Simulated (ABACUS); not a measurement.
Runs of ABACUS 3.10.1 on SiC (Moissanite 3C). It takes space group F-43m (No. 216, cubic). The conventional cell has a = 4.358 Å, b = 4.358 Å, c = 4.358 Å, α = 90.00°, β = 90.00°, γ = 90.00°. Si (site symmetry -43m) has 4 C at 1.89 Å as nearest neighbours. Around C (site symmetry -43m) lie 4 Si at 1.89 Å. 

```csv
task,level,potentials or basis,cell,k mesh,max steps of the relaxation,force threshold,optimiser,stress threshold,symmetry key,gap on the mesh (eV),pressure (GPa),V0 of scaled cells (Å³/atom),B0 (GPa)
relaxation of cell and atoms,PBE,"PseudoDojo NC SR 0.5 PBE standard, plane waves",relaxed,8 × 8 × 8,60,0.02 eV/Å,cg,1 kbar,1,1.37,0.0,-,-
single point,PBE,"PseudoDojo NC SR 0.5 PBE standard, plane waves",as given,8 × 8 × 8,-,-,-,-,1,(b),3.2,-,-
equation of state,RPBE,"PseudoDojo NC SR 0.4.1 PBE standard, plane waves",as given,8 × 8 × 8,-,-,-,-,1,-,-,(a),208
equation of state,HCTH407,"unnamed-code NC PBE, plane waves",as given,8 × 8 × 8,-,-,-,-,1,-,-,10.28,215
```

Alike in all rows: no spin polarisation; cutoff (eV) 1116; smearing fermi-dirac 0.05 eV.

Question: Estimate the missing entries.

Answer: (a) 10.55; (b) 1.36.

Caveats: the potentials were made for another functional, which shifts forces and pressure (some runs).

A k mesh can miss the band edges.

Wall times with 2 atoms in the input: PBE band structure, 3.4 s; PBE cell relaxation, 5.5 s; HCTH407 equation of state, 15 s; RPBE equation of state, 15 s. They ran on 4 MPI ranks of various AMD EPYC and Intel Xeon processors. Launch command of the longest: `OMP_NUM_THREADS=1 mpirun -np 4 abacus > log`. Each time covers all that its run computed. The hosts were shared, so the times are rough.
